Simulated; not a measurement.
A (110) slab of GeP (I4mm (No. 107)), 5 planes, outer planes GeP (top) and GeP (bottom), with 10 atoms (Ge5P5) in a surface cell of A = 14.481 Å², as cut from the bulk:

```yaml
crystal:
  lattice:
    - [3.82137, 0.00000, 0.00000]
    - [0.49263, 3.78949, 0.00000]
    - [0.00000, 0.00000, 25.08776]
  atoms:
    - { symbol: Ge, position: [0.49640, 0.49640, 0.29895] }
    - { symbol: P, position: [0.07660, 0.07660, 0.29895] }
    - { symbol: Ge, position: [0.99640, 0.99640, 0.39948] }
    - { symbol: P, position: [0.57660, 0.57660, 0.39948] }
    - { symbol: Ge, position: [0.49640, 0.49640, 0.50000] }
    - { symbol: P, position: [0.07660, 0.07660, 0.50000] }
    - { symbol: Ge, position: [0.99640, 0.99640, 0.60052] }
    - { symbol: P, position: [0.57660, 0.57660, 0.60052] }
    - { symbol: Ge, position: [0.49640, 0.49640, 0.70105] }
    - { symbol: P, position: [0.07660, 0.07660, 0.70105] }
```

The calculation used an electronic-structure code, DFT PBE, scalar-relativistic, plane waves, PAW. Cutoff 420 eV; k points 9×9×1 on the computed 10-atom cell (Γ-centred); Gaussian smearing, width 0.10 eV; no spin polarisation. The cell repeats along c with a dipole correction in the vacuum.

Against the same 10 atoms in the bulk, the slab as cut lies 0.979 eV higher and the relaxed slab 0.886 eV higher.

Question: Work out the surface energy before and after relaxation.

Answer: The slab has two faces, so γ = (E_slab − N·E_bulk)/(2A), the mean of both. As cut: 0.979/(2 × 14.481) = 0.0338 eV/Å², and 1 eV/Å² = 16.02 J/m², so γ = 0.54 J/m². Relaxed: 0.886/(2 × 14.481) = 0.0306 eV/Å² = 0.49 J/m². Relaxation recovers 9 % of the cost of cutting.

Question: What is the ideal work of this cut, per area?

Answer: Griffith's ideal work is 2γ: 1.08 J/m² if the new faces stay rigid, 0.98 J/m² if they relax. One thickness was run, 5 planes, so γ can still shift with it.

Wall time of the runs, where recorded: PBE cell relaxation (2 atoms), 27 s on 4 threads of Intel Xeon at 2.3 GHz; PBE single point (2 runs, 2 to 10 atoms), 16 to 61 s each on one thread (processor not recorded); PBE relaxation (10 atoms), 4.1 min on one thread (processor not recorded). This isn't a like-for-like benchmark. Some hosts were shared, so the times are rough. The program was a development build.
